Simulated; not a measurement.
A plane-wave DFT run (scalar-relativistic PAW potentials unless the input names others): input and command.

```yaml
crystal:
  lattice:
    - [3.3199168601, 0.0, 0.0]
    - [-1.65995843, 2.8751323393, 0.0]
    - [0.0, 0.0, 13.6447670595]
  atoms:
    - { symbol: Mo, position: [0.3333333333, 0.6666666667, 0.25] }
    - { symbol: Mo, position: [0.6666666667, 0.3333333333, 0.75] }
    - { symbol: Se, position: [0.3333333333, 0.6666666667, 0.6287888254] }
    - { symbol: Se, position: [0.6666666667, 0.3333333333, 0.1287888254] }
    - { symbol: Se, position: [0.3333333333, 0.6666666667, 0.8712111746] }
    - { symbol: Se, position: [0.6666666667, 0.3333333333, 0.3712111746] }
basis:
  ecutwfc: 500
kpoints:
  mp_grid: { grid: [12, 12, 2] }
hamiltonian:
  xc: r2scan
scf:
  max_iter: 80
output:
  forces: true
  eigenvalues: true
  stress: true
```

```bash
dft run input.yaml --threads 2 --pin off --max-ram 5120MiB --backend cpu --events-out ev --progress --plain --runs-dir out
```

Will this input run?

The program refuses it, because of no occupation method (scf.occupations: {"method": "gaussian", "width": 0.02} → not typed). With the sound run's settings it is accepted.

Abridged log:
```
Error: YAML parse error: `scf.occupations.method` is required: fixed only where the cell keeps a band gap throughout the run, explicit beside scf.occupations.values (under evaluate: without them), else a smearing such as fermi_dirac (scf.occupations.width is optional; its entry in the input reference gives the default)
```